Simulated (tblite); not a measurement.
# How the settings of tblite move a run on AlGaP₂

Simulated with tblite 0.8.0. This is a test of settings. The cell began as a database structure and was relaxed with r2SCAN in plane waves (unnamed code). It may be hypothetical. All runs are without spin polarisation.

The symmetry is P-4m2 (No. 115, tetragonal); conventional cell a = 3.868 Å, c = 5.459 Å, 20.42 Å³ an atom. Al is surrounded by 4 P at 2.37 Å; Ga is surrounded by 4 P at 2.37 Å; P is surrounded by 2 Al at 2.37 Å and 2 Ga at 2.37 Å.

The base run uses GFN1-xTB on a cluster of 72 atoms.

```python
import json
from ase import Atoms
from ase.build import make_supercell
from ase.units import Bohr, GPa, Hartree
from tblite.interface import Calculator

atoms = Atoms(['Al', 'Ga', 'P', 'P'],
              cell=[[3.86788868, 0.0, 0.0], [0.0, 3.86788868, 0.0], [0.0, 0.0, 5.45870849]],
              scaled_positions=[[0.5, 0.5, 0.5], [0.0, 0.0, 0.0], [0.0, 0.5, 0.250186885], [0.5, 0.0, 0.749813115]],
              pbc=True)
cluster = make_supercell(atoms, [[3, 0, 0], [0, 3, 0], [0, 0, 2]])
calc = Calculator('GFN1-xTB', cluster.numbers, cluster.positions / Bohr, lattice=cluster.cell[:] / Bohr, periodic=cluster.pbc)
calc.set('temperature', 0.02 / Hartree)
calc.set('max-iter', 150)
res = calc.singlepoint()
levels = res.get('orbital-energies') * Hartree
nv = round(res.get('orbital-occupations').sum() / 2)
cells = len(cluster) // len(atoms)
out = {'energy_per_cell': res.get('energy') * Hartree / cells, 'homo': levels[nv - 1], 'lumo': levels[nv],
       'stress': (-res.get('virial') * Hartree / cluster.get_volume() / GPa).tolist(), 'charges': res.get('charges')[:len(atoms)].tolist(), 'electrons': 2 * nv / cells}
json.dump(out, open('results.json', 'w'))
for key, value in out.items():
    print(key, value)
```

Command: `python run.py`. It took 7 s on 1 thread of Arm Neoverse V2, on a shared host, peak memory 0.15 GiB.

It converged with a gap of 0.55 eV and a pressure of 5.70 GPa (positive in compression). xTB was fitted to molecules, so gaps, charges and pressures of solids can be far off.

Each further run moved one setting: temperature (electronic temperature in eV); mixer-damping (damping of the charge mixer); max-iter (limit on cycles); cluster (size of the cluster in conventional cells). Changes are from the base run, which isn't itself converged in every setting; energies of another Hamiltonian, functional, basis or charge aren't compared, and those at a high electronic temperature are mostly its entropy term.

| setting | how it ended | gap change (eV) | energy change (meV/atom) | pressure change (GPa) | time (s) |
| --- | --- | --- | --- | --- | --- |
| temperature = 0.3 | converged | 0.04 | -11.5 | 1.50 | 7.1 |
| mixer-damping = 0.7 | converged | 0.00 | 0.0 | 0.00 | 7.2 |
| max-iter = 2 (poor on purpose) | not converged | – | – | – | 5.6 |
| cluster = 1x1x1 (poor on purpose) | converged | -0.55 | 4087.9 | 71.58 | 0.85 |

mixer-damping = 0.7 changes nothing that matters here. With max-iter = 2 the cycle ended unconverged.

The end of the log, shortened, for max-iter = 2:

```
------------------------------------------------------------
  cycle        total energy    energy error   density error
------------------------------------------------------------
      1     -143.0100921673  -1.4316611E+02   4.6620509E-01
      2     -139.9392451980   3.0708470E+00   2.9674968E-01
------------------------------------------------------------
 total:                                   5.058 sec
tblite.exceptions.TBLiteRuntimeError: SCF not converged in 2 cycles
```

Spin-orbit coupling is left out.
